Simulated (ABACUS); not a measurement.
The system is BN.

```
N B
1.0
     2.56397    0.00000    0.00000
     1.28199    2.22046    0.00000
     1.28199    0.74015    2.09347
N B
1 1
Cartesian
  1.2820 0.7402 0.5234
  0.0000 0.0000 0.0000
```

The cell is a database's computed one.

| Quantity | Value |
| --- | --- |
| Program | ABACUS 3.10.1 |
| Task | relaxation of cell and atoms |
| Functional | HLE16 |
| Potentials or basis | unnamed-code NC PBE |
| Cutoff | 1252 eV |
| Density cutoff | 5007 eV |
| Basis | plane waves |
| k mesh | 10 × 10 × 10 |
| Occupations | fermi-dirac, width 0.05 eV |
| Spin | no spin polarisation |

At the start: pressure -82.2 GPa; volume 5.96 Å³/atom.

Where does the relaxation end?

Over 30 steps the energy falls by 355.0 meV/atom and the volume is 4.79 Å³/atom (-19.6 %); space group F-43m (No. 216, to 0.05 Å).

The path:
```csv
step,energy change (eV),largest force (eV/Å),pressure (GPa),volume (Å³)
1,0.0000,0.0000,-82.24,11.92
2,0.8132,0.0000,258.29,7.24
3,-0.7060,0.0000,-8.54,9.73
4,-0.7098,0.0000,-2.05,9.62
5,-0.7098,0.0000,-1.93,9.62
6,-0.7099,0.0000,-1.65,9.61
7,-0.7099,0.0000,-1.66,9.61
8,-0.7099,0.0000,-1.66,9.61
9,-0.7099,0.0000,-1.65,9.61
10,-0.7099,0.0000,-1.64,9.61
11,-0.7099,0.0000,-1.64,9.61
12,-0.7099,0.0000,-1.58,9.61
13,-0.7099,0.0000,-1.57,9.61
14,-0.7099,0.0000,-1.57,9.61
15,-0.7099,0.0000,-1.52,9.61
16,-0.7099,0.0000,-1.45,9.61
17,-0.7099,0.0000,-1.42,9.61
18,-0.7099,0.0000,-1.35,9.61
19,-0.7099,0.0000,-1.31,9.60
20,-0.7100,0.0000,-1.17,9.60
21,-0.7100,0.0000,-1.10,9.60
22,-0.7100,0.0000,-0.92,9.60
23,-0.7100,0.0000,-0.88,9.60
24,-0.7100,0.0000,-0.68,9.59
25,-0.7100,0.0000,-0.59,9.59
26,-0.7100,0.0000,-0.34,9.59
27,-0.7100,0.0000,-0.29,9.59
28,-0.7100,0.0000,-0.17,9.58
29,-0.7100,0.0000,-0.13,9.58
30,-0.7100,0.0000,0.01,9.58
```

Final structure:
```
N B
1.0
     2.38408    0.00000    0.00000
     1.19204    2.06467    0.00000
     1.19204    0.68822    1.94659
N B
1 1
Direct
  0.25000 0.25000 0.25000
  0.00000 0.00000 0.00000
```

Caveat: the volume moved by over 15 %; the potentials were made for a functional far from this one; the potentials were made for another functional, which shifts forces and pressure.

Cost: the HLE16 cell relaxation behind this (2 atoms in its input) needed 29 s of wall time on 4 MPI ranks of Intel Xeon Platinum 8488C (Sapphire Rapids). The host was shared with other jobs, which can slow a run.
